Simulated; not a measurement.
# Mo2N (I4_1/amd): a series of runs, part 2 of 2

Earlier steps stand in the parts before.

**4. Relaxation of cell and atoms, r2SCAN, target pressure 5 GPa, at which the enthalpy is minimised**

input.yaml

```yaml
crystal:
  lattice:
    - [-2.1, 2.1, 4.0]
    - [2.1, -2.1, 4.0]
    - [2.1, 2.1, -4.0]
  atoms:
    - { symbol: Mo, position: [0.742, 0.742, 0.0] }
    - { symbol: Mo, position: [0.492, 0.992, 0.5] }
    - { symbol: Mo, position: [0.008, 0.508, 0.5] }
    - { symbol: Mo, position: [0.258, 0.258, 0.0] }
    - { symbol: "N", position: [0.75, 0.25, 0.5] }
    - { symbol: "N", position: [0.0, 0.0, 0.0] }
hamiltonian:
  xc: r2scan
  pseudopotentials: { kind: paw }
kpoints:
  mp_grid: { grid: [9, 9, 9] }
scf:
  occupations: { method: fermi_dirac, width: 0.05 }
output:
  forces: true
  stress: true
  eigenvalues: true
relax:
  f_tol: 0.01
  max_steps: 40
  cell: { stress_tol: 0.05, p_target: 5.0 }
```

Potentials or basis: built-in PAW.

Run with:

```sh
> dft run input.yaml --threads 2 --pin off --max-ram 5632MiB --backend cpu --events-out ev --progress --plain --runs-dir out
```

The program printed:

```text
Warning: RAYON_NUM_THREADS=2 ignored (pool sized by the plan → 2); use --threads N
Engine: dft, aarch64-unknown-linux-gnu
Pseudopotentials: kind: paw
Pseudopotential: Mo, paw, valence charge 14, recommended cutoff 500 eV (meta_gga), Mo.paw
Pseudopotential: N, paw, valence charge 5, recommended cutoff 500 eV (meta_gga), N.paw
Functional definition: r2SCAN
  parameter k0 = 0.174
  parameter k1 = 0.065
  parameter a1 = 4.9479
  exchange = r2scan_x(k0 = k0, k1 = k1, a1 = a1)
  correlation = r2scan_c
Crystal: 6 atoms, lattice volume = 70.560 Å³
[... 129 lines left out ...]
  k-point 74: bands = ["-42.1913", "-42.1896", "-42.0856", "-42.0779", "-16.1387", "-16.1317", "-15.7603", "-15.7345", "-15.6182", "-15.5827", "-15.5682", "-15.5170", "-15.3401", "-15.2809", "-15.0131", "-15.0096", "3.2606", "3.2692", "14.3641", "14.6032", "15.2465", "15.2508", "16.0671", "16.1196", "16.3186", "16.5497", "16.7997", "16.8549", "17.8726", "18.1254", "21.0294", "21.1321", "21.3425", "21.4165", "22.3370", "22.4021", "23.2924", "23.5935", "23.8522", "24.0326"]
--- Relaxed structure (5 steps of the walk, 4 accepted, 1 SCFs on fresh bases) ---
  F+E_penalty+E_count = -20641.92920345 eV   max|allowed force component| = 6.322e-4 eV/Å   (the final SCF, on the basis selected at the relaxed cell)
  cell:  # Å, volume = 70.6435 Å³
    - [-2.1191069493292702, 2.1191069493292702, 3.932843328160864]
    - [2.1191069493292702, -2.1191069493292702, 3.932843328160864]
    - [2.1191069493292702, 2.1191069493292702, -3.932843328160864]
  atoms:
    - { symbol: Mo, position: [0.7355139831481744, 0.7355139831481744, -7.081327238477374e-35] }
    - { symbol: Mo, position: [0.4855139831481745, 0.9855139831481746, 0.5000000000000001] }
    - { symbol: Mo, position: [0.014486016851825533, 0.5144860168518256, 0.5000000000000001] }
    - { symbol: Mo, position: [0.26448601685182554, 0.26448601685182554, 1.3696934810343254e-34] }
    - { symbol: N, position: [0.7500000000000001, 0.24999999999999994, 0.5000000000000001] }
    - { symbol: N, position: [-1.0508546323541467e-35, -5.958823426644535e-35, -7.009678058998682e-35] }
```

Wall time 94 s (2 threads of Arm Neoverse V1, shared host); peak memory 0.78 GiB.

What came out:

```
Free energy                                            : -20641.9292 eV
Relaxed volume                                         : 11.77 Å³/atom
Relaxed cell                                           : a = 4.945 Å, b = 4.945 Å, c = 4.945 Å, α = 129.25°, β = 129.25°, γ = 74.62°
Space group after relaxing (to 0.05 Å)                 : I4_1/amd (No. 141)
Energy change on relaxing (the enthalpy is what falls) : -10.1 meV/atom
Ionic steps                                            : 5
Pressure after relaxing                                : 5.0 GPa
Band gap on the k mesh                                 : none (metal or under the smearing width)
```

The path:
```csv
step,energy change (eV),largest force (eV/Å),volume (Å³)
1,0.0000,0.5242,70.56
2,-0.0416,0.0925,70.20
3,-0.0608,0.0140,70.65
4,-0.0607,0.0008,70.64
5,-0.0608,0.0006,70.64
```

Final structure:
```yaml
crystal:
  lattice:
    - [-2.11911, 2.11911, 3.93284]
    - [2.11911, -2.11911, 3.93284]
    - [2.11911, 2.11911, -3.93284]
  atoms:
    - { symbol: Mo, position: [0.73551, 0.73551, 0.00000] }
    - { symbol: Mo, position: [0.48551, 0.98551, 0.50000] }
    - { symbol: Mo, position: [0.01449, 0.51449, 0.50000] }
    - { symbol: Mo, position: [0.26449, 0.26449, 0.00000] }
    - { symbol: N, position: [0.75000, 0.25000, 0.50000] }
    - { symbol: N, position: [0.00000, 0.00000, 0.00000] }
```

Caveat: the plane-wave basis is chosen anew once the cell has moved, so the energies of steps on either side of that aren't comparable; the PAW data sets come from PBE, with cores solved anew for the run's functional, which leaves a small shift of forces and pressure.

**5. Relaxation of cell and atoms, r2SCAN, target pressure 10 GPa, at which the enthalpy is minimised**

input.yaml, as its differences from that of step 4:

```diff
@@ -26,2 +26,2 @@
   max_steps: 40
-  cell: { stress_tol: 0.05, p_target: 5.0 }
+  cell: { stress_tol: 0.05, p_target: 10.0 }
```

Run with:

```sh
> dft run input.yaml --threads 2 --pin off --max-ram 5632MiB --backend cpu --events-out ev --progress --plain --runs-dir out
```

It took 89 s on 2 threads of Arm Neoverse V1, shared host; peak memory 0.78 GiB.

It converged, with:

```yaml
Free_energy: -20641.8821 eV
Relaxed_volume: 11.61 Å³/atom
Relaxed_cell: a = 4.917 Å, b = 4.917 Å, c = 4.917 Å, α = 129.17°, β = 129.17°, γ = 74.74°
Space_group_after_relaxing_to_0.05_Å: I4_1/amd (No. 141)
Energy_change_on_relaxing_the_enthalpy_is_what_falls: -2.3 meV/atom
Ionic_steps: 6
Pressure_after_relaxing: 10.0 GPa
Band_gap_on_the_k_mesh: none (metal or under the smearing width)
```

Step by step:
| step | energy change (eV) | largest force (eV/Å) | volume (Å³) |
| --- | --- | --- | --- |
| 1 | 0.0000 | 0.5242 | 70.56 |
| 2 | 0.1145 | 0.0646 | 68.15 |
| 3 | -0.0058 | 0.0786 | 69.53 |
| 4 | -0.0126 | 0.0213 | 69.61 |
| 5 | -0.0143 | 0.0007 | 69.63 |
| 6 | -0.0137 | 0.0006 | 69.63 |

Final structure:
```yaml
crystal:
  lattice:
    - [-2.11054, 2.11054, 3.90807]
    - [2.11054, -2.11054, 3.90807]
    - [2.11054, 2.11054, -3.90807]
  atoms:
    - { symbol: Mo, position: [0.73489, 0.73489, 0.00000] }
    - { symbol: Mo, position: [0.48489, 0.98489, 0.50000] }
    - { symbol: Mo, position: [0.01511, 0.51511, 0.50000] }
    - { symbol: Mo, position: [0.26511, 0.26511, 0.00000] }
    - { symbol: N, position: [0.75000, 0.25000, 0.50000] }
    - { symbol: N, position: [0.00000, 0.00000, 0.00000] }
```

Levels at points of the mesh, in eV from the Fermi level:
```
           k point  band 31  band 32  band 33  band 34  band 35  band 36
(0.00, 0.00, 0.00)    -1.14    -1.14    -0.51    -0.51    -0.48     0.54
```

Caveat: the plane-wave basis is chosen anew once the cell has moved, so the energies of steps on either side of that aren't comparable; the PAW data sets come from PBE, with cores solved anew for the run's functional, which leaves a small shift of forces and pressure.

**6. Relaxation of cell and atoms, r2SCAN, target pressure 20 GPa, at which the enthalpy is minimised**

input.yaml, as its differences from that of step 5:

```diff
@@ -23,2 +23,6 @@
   eigenvalues: true
+  write_density: true
+  write_potential: true
+  elf: true
+  volumetric_format: npy
 relax:
@@ -26,2 +30,2 @@
   max_steps: 40
-  cell: { stress_tol: 0.05, p_target: 10.0 }
+  cell: { stress_tol: 0.05, p_target: 20.0 }
```

Potentials or basis: built-in PAW.

Run with:

```sh
> dft run input.yaml --threads 2 --pin off --max-ram 5632MiB --backend cpu --events-out ev --progress --plain --runs-dir out
```

The program printed:

```text
Warning: RAYON_NUM_THREADS=2 ignored (pool sized by the plan → 2); use --threads N
Engine: dft, aarch64-unknown-linux-gnu
Pseudopotentials: kind: paw
Pseudopotential: Mo, paw, valence charge 14, recommended cutoff 500 eV (meta_gga), Mo.paw
Pseudopotential: N, paw, valence charge 5, recommended cutoff 500 eV (meta_gga), N.paw
Functional definition: r2SCAN
  parameter k0 = 0.174
  parameter k1 = 0.065
  parameter a1 = 4.9479
  exchange = r2scan_x(k0 = k0, k1 = k1, a1 = a1)
  correlation = r2scan_c
Crystal: 6 atoms, lattice volume = 70.560 Å³
Basis set: ecut = 500 eV, 1783 PW (Γ), exchange–correlation on 160×160×160 points (64 copies of the dense FFT grid, shifted against one another)
Bands: 40, of which v1, the nominal top of the filled ones, is band 33 counted from 1 (32 counted from 0)
Symmetry: 16 space group operations
Space group: I41/amd (ITA 141), of the structure as read, at distance tolerance 4.1e-5 Å
k-points: 75 of 729
Non-local potential: Mo, projectors of the file, l = 0: 3, l = 1: 2, l = 2: 2, l = 3: 1
Non-local potential: N, projectors of the file, l = 0: 2, l = 1: 2, l = 2: 1
PAW form: soft (Blöchl's): semilocal exchange-correlation on the pseudo side does not see the compensation charge
PAW frozen core: Mo, regenerated for the run's functional (the file was generated under x = pbe(κ = 0.804, μ = 0.2195149727645171), c = pbe(β = 0.06672455060314922))
PAW frozen core: N, regenerated for the run's functional (the file was generated under x = pbe(κ = 0.804, μ = 0.2195149727645171), c = pbe(β = 0.06672455060314922))
PAW one-centre angular grid: Mo, 590 points (default); XC on 160 Gauss nodes
PAW one-centre angular grid: N, 302 points (default); XC on 160 Gauss nodes
[... 88 lines left out ...]
  E_nonlocal   = 660.841994
  E_hartree    = 1049.562699
  E_xc         = -839.459597
  E_vxc        = -1202.455452  (∫ρ·V_xc dr)
  E_paw        = -13127.798476  (= ΣΔE_a)
  E_vpaw       = -618.650780  (= ΣTr[D̂ρ^β])
  E_aug_tail   = 0.000043  (compensation charges beyond the density's cutoff)
  E_vtau       = 77.543916  (kinetic-family band-sum trace: ∫τ·v_τ [+ j·A + Jᵃ·Aᵃ] dr)
  E_ewald      = -7244.495773
  E_core_change = -0.943944  (= ΣΔE_core)
  E_smearing   = -0.029494  (= −TS)
  E_closure    = 0.000000  (closes the sum)
  Σ components = -20641.714123   (vs F -20641.714123, Δ=0.00e0)
--- Forces (eV/Å), atoms counted from 1 ---
  atom   1  Mo     0.00000000     0.00000000     0.00178421
  atom   2  Mo     0.00000000    -0.00000000     0.00178421
  atom   3  Mo    -0.00000000     0.00000000    -0.00178421
  atom   4  Mo    -0.00000000     0.00000000    -0.00178421
  atom   5  N      0.00000000    -0.00000000     0.00000000
  atom   6  N      0.00000000     0.00000000    -0.00000000
  max |Σ_I F_I| component: 1.73e-18 eV/Å
--- Stress (GPa, compression-positive) ---
       19.997459       0.000000       0.000000
        0.000000      19.997459      -0.000000
        0.000000       0.000000      19.953119
  P = ⅓ Tr σ = 19.9827 GPa (199.827 kbar)
--- Band table (eV; the first three rows and the last of 75) ---
  k-point 0: bands = ["-41.3098", "-41.0517", "-41.0218", "-40.9628", "-15.1913", "-14.8654", "-14.8654", "-14.8117", "-14.8117", "-14.6030", "-14.5767", "-14.5445", "-14.5445", "-14.0370", "-13.8254", "-13.8254", "3.6347", "4.1945", "15.0061", "16.0482", "16.0482", "16.4411", "16.5317", "16.6606", "16.7998", "16.7998", "17.2900", "19.9866", "19.9866", "21.1854", "21.3074", "21.3074", "22.0025", "22.0411", "22.0411", "23.1101", "24.5790", "24.8886", "25.3081", "25.6608"]
  k-point 1: bands = ["-41.2939", "-41.0565", "-41.0285", "-40.9675", "-15.1622", "-14.9909", "-14.9363", "-14.8026", "-14.7631", "-14.6560", "-14.5146", "-14.5103", "-14.3996", "-14.0653", "-13.8886", "-13.8333", "3.8172", "4.3443", "14.8872", "15.3916", "15.6070", "16.3195", "16.5153", "16.6761", "16.7091", "17.1546", "17.5710", "19.8644", "20.1506", "20.5489", "20.6807", "21.5716", "21.9978", "22.0246", "22.9185", "23.4681", "24.5223", "24.6688", "25.0731", "25.4551"]
  k-point 2: bands = ["-41.2498", "-41.0683", "-41.0456", "-40.9831", "-15.1816", "-15.1314", "-15.0701", "-14.7731", "-14.6514", "-14.6503", "-14.4711", "-14.4126", "-14.2281", "-14.1408", "-13.9977", "-13.8568", "4.3047", "4.7392", "14.3945", "14.5309", "14.9409", "15.3715", "15.7305", "16.3604", "17.3900", "17.6804", "18.5877", "19.6313", "20.0124", "20.2793", "20.6216", "20.8756", "22.2120", "22.9774", "23.0781", "23.7664", "23.8088", "24.3018", "25.0862", "25.1340"]
  k-point 74: bands = ["-41.1559", "-41.1535", "-41.0249", "-41.0157", "-15.2012", "-15.1916", "-14.7684", "-14.7478", "-14.5840", "-14.5535", "-14.5499", "-14.4889", "-14.3190", "-14.2424", "-13.9299", "-13.9257", "4.0505", "4.0581", "15.2012", "15.4684", "16.0839", "16.1176", "16.8650", "16.9275", "17.1232", "17.3568", "17.7340", "17.7548", "18.7055", "18.9987", "21.9223", "22.0458", "22.3986", "22.4769", "23.3991", "23.4616", "24.4208", "24.7345", "25.0031", "25.2031"]
--- Relaxed structure (5 steps of the walk, 5 accepted, 1 SCFs on fresh bases) ---
  F+E_penalty+E_count = -20641.71412326 eV   max|allowed force component| = 1.784e-3 eV/Å   (the final SCF, on the basis selected at the relaxed cell)
  cell:  # Å, volume = 67.8229 Å³
    - [-2.09447148968142, 2.09447148968142, 3.8651596538559643]
    - [2.09447148968142, -2.09447148968142, 3.8651596538559643]
    - [2.09447148968142, 2.09447148968142, -3.8651596538559643]
  atoms:
    - { symbol: Mo, position: [0.7338577950151753, 0.7338577950151753, 1.1243117652033021e-34] }
    - { symbol: Mo, position: [0.4838577950151754, 0.9838577950151755, 0.5] }
    - { symbol: Mo, position: [0.016142204984824715, 0.5161422049848248, 0.5] }
    - { symbol: Mo, position: [0.2661422049848247, 0.2661422049848247, -9.482230096064581e-35] }
    - { symbol: N, position: [0.7500000000000002, 0.25, 0.5000000000000001] }
    - { symbol: N, position: [-1.1941529913115311e-36, 1.8389956066197561e-34, 1.8270540767066408e-34] }
```

Run time: 1.7 min. Hardware: 2 threads of Arm Neoverse V1, shared host; peak memory 0.78 GiB.

What came out:

* Free energy: -20641.7141 eV
* Relaxed volume: 11.30 Å³/atom
* Relaxed cell: a = 4.870 Å, b = 4.870 Å, c = 4.870 Å, α = 129.05°, β = 129.05°, γ = 74.93°
* Space group after relaxing (to 0.05 Å): I4_1/amd (No. 141)
* Energy change on relaxing (the enthalpy is what falls): +25.7 meV/atom
* Ionic steps: 6
* Pressure after relaxing: 20.0 GPa
* Band gap on the k mesh: none (metal or under the smearing width)

The path:
```
step  energy change (eV)  largest force (eV/Å)  volume (Å³)
   1              0.0000                0.5242        70.56
   2              0.6601                0.2681        65.03
   3              0.1461                0.1594        67.94
   4              0.1440                0.0378        67.90
   5              0.1526                0.0017        67.82
   6              0.1543                0.0018        67.82
```

Final structure:
```
CELL_PARAMETERS angstrom
-2.09447 2.09447 3.86516
2.09447 -2.09447 3.86516
2.09447 2.09447 -3.86516
ATOMIC_POSITIONS crystal
Mo 0.73386 0.73386 0.00000
Mo 0.48386 0.98386 0.50000
Mo 0.01614 0.51614 0.50000
Mo 0.26614 0.26614 0.00000
N 0.75000 0.25000 0.50000
N 0.00000 0.00000 0.00000
```

Caveat: the plane-wave basis is chosen anew once the cell has moved, so the energies of steps on either side of that aren't comparable; the PAW data sets come from PBE, with cores solved anew for the run's functional, which leaves a small shift of forces and pressure.

**7. Summary**

| cell | target pressure (GPa) | gap on the mesh (eV) | pressure (GPa) |
| --- | --- | --- | --- |
| relaxed | 0 | none | 0.0 |
| relaxed to 2 GPa | 2 | none | 2.0 |
| relaxed to 5 GPa | 5 | none | 5.0 |
| relaxed to 10 GPa | 10 | none | 10.0 |
| relaxed to 20 GPa | 20 | none | 20.0 |

Alike in all rows: task relaxation of cell and atoms; level r2SCAN; potentials or basis built-in PAW; no spin polarisation; k mesh 9 × 9 × 9; cutoff (eV) 500; smearing fermi-dirac 0.05 eV.

Caveats: the plane-wave basis is chosen anew once the cell has moved, so the energies of steps on either side of that aren't comparable; the PAW data sets come from PBE, with cores solved anew for the run's functional, which leaves a small shift of forces and pressure.

Total energies depend on the potentials used, so only differences within one code and one set of settings carry meaning.
